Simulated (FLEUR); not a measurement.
Here is a FLEUR MaX-R8.1 (later development tree) calculation.

inp.xml

```xml
<?xml version="1.0" encoding="UTF-8" standalone="no"?>
<fleurInput fleurInputVersion="0.39">
   <comment>
      HfTe2                                                                                               
   </comment>
   <calculationSetup>
      <cutoffs Kmax="3.8" Gmax="11.8" GmaxXC="11.8" numbands="0"/>
      <scfLoop itmax="60" minDistance="0.00001" maxIterBroyd="15" imix="Anderson" alpha="0.05" precondParam="0.0" spinf="2.0" sdNocoIR="T"/>
      <coreElectrons ctail="T" frcor="F" kcrel="0" coretail_lmax="0"/>
      <xcFunctional name="pbe" relativisticCorrections="F"/>
      <magnetism jspins="1"/>
      <soc l_soc="F" theta="0.0" phi="0.0" spav="F"/>
      <expertModes spex="0" secvar="F"/>
      <geometryOptimization l_f="T" forcealpha="1.0" forcemix="BFGS" epsdisp="0.0005" epsforce="0.0002"/>
      <ldaU l_linMix="F" mixParam="0.05" spinf="1.0"/>
   </calculationSetup>
   <cell>
      <bzIntegration valenceElectrons="70.0" mode="hist" fermiSmearingEnergy="0.00183747">
         <kPointListSelection listName="default-1"/>
         <!-- k-points included here -->
         <xi:include xmlns:xi="http://www.w3.org/2001/XInclude" href="kpts.xml"> </xi:include>
      </bzIntegration>
      <!-- symmetry operations included here -->
      <xi:include xmlns:xi="http://www.w3.org/2001/XInclude" href="sym.xml"> </xi:include>
      <bulkLattice scale="1.0">
         <bravaisMatrix>
            <row-1>    7.5445428676583282     0.0000000000000000     0.0000000000000000</row-1>
            <row-2>   -3.7722714339236507     6.5337657833995895     0.0000000000000000</row-2>
            <row-3>    0.0000000000000000     0.0000000000000000    13.2892395307498532</row-3>
         </bravaisMatrix>
      </bulkLattice>
   </cell>
   <atomSpecies>
      <species name="Hafnium (Hf)" element="Hf" atomicNumber="72">
         <mtSphere radius="2.64" gridPoints="879" logIncrement="0.015"/>
         <atomicCutoffs lmax="11" lnonsphr="8"/>
         <electronConfig flipSpins="F">
            <coreConfig>(1s1/2) (2s1/2) (2p1/2) (2p3/2) (3s1/2) (3p1/2) (3p3/2) (4s1/2) (3d3/2) (3d5/2) (4p1/2) (4p3/2) (4d3/2) (4d5/2)</coreConfig>
            <valenceConfig>(5s1/2) (5p1/2) (5p3/2) (6s1/2) (4f5/2) (4f7/2) (5d3/2) (5d5/2)</valenceConfig>
            <stateOccupation state="(5d3/2)" spinUp="0.400000" spinDown="0.400000"/>
            <stateOccupation state="(5d5/2)" spinUp="0.600000" spinDown="0.600000"/>
         </electronConfig>
         <energyParameters s="6" p="6" d="5" f="4"/>
         <lo type="SCLO" l="0" n="5" eDeriv="0"/>
         <lo type="SCLO" l="1" n="5" eDeriv="0"/>
         <lo type="SCLO" l="2" n="5" eDeriv="2"/>
         <lo type="SCLO" l="3" n="4" eDeriv="2"/>
      </species>
      <species name="Tellurium (Te)" element="Te" atomicNumber="52">
         <mtSphere radius="2.26" gridPoints="771" logIncrement="0.017"/>
         <atomicCutoffs lmax="9" lnonsphr="7"/>
         <electronConfig flipSpins="F">
            <coreConfig>(1s1/2) (2s1/2) (2p1/2) (2p3/2) (3s1/2) (3p1/2) (3p3/2) (4s1/2) (3d3/2) (3d5/2)</coreConfig>
            <valenceConfig>(4p1/2) (4p3/2) (5s1/2) (4d3/2) (4d5/2) (5p1/2) (5p3/2)</valenceConfig>
            <stateOccupation state="(5p1/2)" spinUp="0.666667" spinDown="0.666667"/>
            <stateOccupation state="(5p3/2)" spinUp="1.333333" spinDown="1.333333"/>
         </electronConfig>
         <energyParameters s="5" p="5" d="5" f="4"/>
         <lo type="SCLO" l="1" n="4" eDeriv="0"/>
         <lo type="SCLO" l="1" n="4" eDeriv="1"/>
         <lo type="SCLO" l="2" n="4" eDeriv="0"/>
         <lo type="SCLO" l="2" n="4" eDeriv="1"/>
         <lo type="SCLO" l="0" n="5" eDeriv="2"/>
         <lo type="SCLO" l="3" n="4" eDeriv="2"/>
      </species>
   </atomSpecies>
   <atomGroups>
      <atomGroup species="Hafnium (Hf)">
         <relPos label="                   1">.0000000000 .0000000000 .0000000000</relPos>
         <force calculate="T" relaxXYZ="TTT"/>
      </atomGroup>
      <atomGroup species="Tellurium (Te)">
         <relPos label="                   2">-1.000/3.000 1.000/3.000 -.2473006500</relPos>
         <relPos label="                   3">1.000/3.000 -1.000/3.000 .2473006500</relPos>
         <force calculate="T" relaxXYZ="TTT"/>
      </atomGroup>
   </atomGroups>
   <output dos="F" band="F" slice="F">
      <checks vchk="F" cdinf="F"/>
      <bandDOS minEnergy="-.5*Htr" maxEnergy="0.5*Htr" sigma="0.015" storeEVData="T"/>
      <vacuumDOS vacdos="F" integ="F" star="F" nstars="0" locx1="0.0" locy1="0.0" locx2="0.0" locy2="0.0" nstm="0" tworkf="0.0"/>
      <unfoldingBand unfoldBand="F" supercellX="1" supercellY="1" supercellZ="1"/>
      <plotting iplot="0" polar="F">
         <plot TwoD="T" vec1="  1.0  0.0  0.0" vec2="  0.0  1.0  0.0" vec3="  0.0  0.0  1.0" zero="  0.0  0.0  0.0" file="plot"/>
      </plotting>
      <chargeDensitySlicing numkpt="0" minEigenval="0.0" maxEigenval="0.0" nnne="0" pallst="F"/>
      <specialOutput eonly="F"/>
      <moessbauerParams electricFieldGradient="T" isomerShift="T" coreHyperfine="T" valenceHyperfine="T"/>
      <magneticCircularDichroism mcd="F" energyLo="-10.0" energyUp="0.0"/>
   </output>
  <!-- We include the file relax.xml here to enable relaxations (see documentation) -->
  <xi:include xmlns:xi="http://www.w3.org/2001/XInclude" href="relax.xml"> <xi:fallback/> </xi:include>
</fleurInput>
```

The input crystal.txt:

```
HfTe2
&input cartesian=F /
3.9924001523  0.0000000000  0.0000000000
-1.9962000762  3.4575199540  0.0000000000
0.0000000000  0.0000000000  7.0323627100
1.8897261246
1.0 1.0 1.0

3
72 0.0000000000  0.0000000000  0.0000000000
52 0.6666666667  0.3333333333  0.7526993500
52 0.3333333333  0.6666666667  0.2473006500

&kpt div1=8 div2=8 div3=4 gamma=T /
```

Potentials or basis: all-electron, FLAPW.

Launch:

```bash
$ inpgen -f crystal.txt -profile fastHighL
$ # inp.xml edited to the form shown
$ fleur_MPI
```

Question: Estimate the largest force.

Answer: 0.224 eV/Å.

Question: Predict the band gap on the k mesh.

Answer: None (metal or under the smearing width).

Core levels (eV from the Fermi level):
```
atom                                                                                                                                                                                                          levels
1 Hf  1s1/2 -65197.9, 2s1/2 -11139.7, 2p1/2 -10638.1, 2p3/2 -9446.1, 3s1/2 -2535.2, 3p1/2 -2313.0, 3p3/2 -2057.6, 4s1/2 -507.7, 3d3/2 -1682.0, 3d5/2 -1626.3, 4p1/2 -416.7, 4p3/2 -358.2, 4d3/2 -208.8, 4d5/2 -198.1
2 Te                                                                 1s1/2 -31602.5, 2s1/2 -4840.5, 2p1/2 -4534.7, 2p3/2 -4260.2, 3s1/2 -959.2, 3p1/2 -833.6, 3p3/2 -782.4, 4s1/2 -159.0, 3d3/2 -560.8, 3d5/2 -550.1
3 Te                                                                 1s1/2 -31602.5, 2s1/2 -4840.5, 2p1/2 -4534.7, 2p3/2 -4260.2, 3s1/2 -959.2, 3p1/2 -833.6, 3p3/2 -782.4, 4s1/2 -159.0, 3d3/2 -560.8, 3d5/2 -550.1
```

 Spin-orbit coupling is left out, which matters for the levels of Hf, Te.

Time and hardware: the PBE single point behind this (3 atoms in its input) took 3.9 min (wall time) on one thread of Arm Neoverse V1. The command was `inpgen -f crystal.txt -profile fastHighL; fleur_MPI`. The host was shared with other jobs.
